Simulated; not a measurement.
The system is B2W.

```
CELL_PARAMETERS angstrom
3.02000 0.00000 0.00000
-1.51000 2.61540 0.00000
0.00000 0.00000 3.05000
ATOMIC_POSITIONS crystal
W 0.00000 0.00000 0.00000
B 0.66667 0.33333 0.50000
B 0.33333 0.66667 0.50000
```

- Program: an electronic-structure code
- Task: relaxation of cell and atoms
- Functional: PBEsol
- Potentials or basis: built-in PAW
- Cutoff: 420 eV (not typed: the program's choice for these potentials)
- k mesh: 10 × 10 × 9
- Occupations: fermi-dirac, width 0.05 eV
- Spin: no spin polarisation
- Hubbard terms: W d U = 2 eV

At the start: volume 8.03 Å³/atom.

Problem. How do energy, volume and symmetry change on relaxing?

Solution. It ends after 11 steps and the volume is 8.68 Å³/atom (+8.1 %); space group P6/mmm (No. 191, to 0.05 Å).

The path:
| step | energy change (eV) | largest force (eV/Å) | volume (Å³) |
| --- | --- | --- | --- |
| 1 | 0.0000 | 0.0000 | 24.09 |
| 2 | -0.1960 | 0.0000 | 25.80 |
| 3 | -0.2115 | 0.0000 | 26.00 |
| 4 | -0.2138 | 0.0000 | 26.11 |
| 5 | -0.2220 | 0.0000 | 26.07 |
| 6 | -0.2230 | 0.0000 | 25.99 |
| 7 | -0.2233 | 0.0000 | 26.02 |
| 8 | -0.2234 | 0.0000 | 26.02 |
| 9 | -0.2281 | 0.0000 | 26.02 |
| 10 | -0.2281 | 0.0000 | 26.03 |
| 11 | -0.2281 | 0.0000 | 26.03 |

Final structure:
```xyz
3
Lattice="3.0105 0.0000 0.0000 -1.5052 2.6071 0.0000 0.0000 0.0000 3.3170" Properties=species:S:1:pos:R:3 pbc="T T T"
W     0.0000    0.0000    0.0000
B     1.5052    0.8690    1.6585
B     0.0000    1.7381    1.6585
```

Caveat: the plane-wave basis is chosen anew once the cell has moved, so the energies of steps on either side of that aren't comparable; U without spin polarisation on a metal has little footing; the PAW data sets come from PBE, with cores solved anew for the run's functional, which leaves a small shift of forces and pressure; the U is typed as a test and isn't derived for this compound.

Run time: the PBEsol+U cell relaxation behind this (3 atoms in its input) took 16 s of wall time on 2 threads of Arm Neoverse V2, with a peak memory of 0.34 GiB. Command: `dft run input.yaml --threads 2 --pin off --max-ram 5632MiB --backend cpu --events-out ev --progress --plain --runs-dir out`. The host was shared with other jobs. The program was a development build.
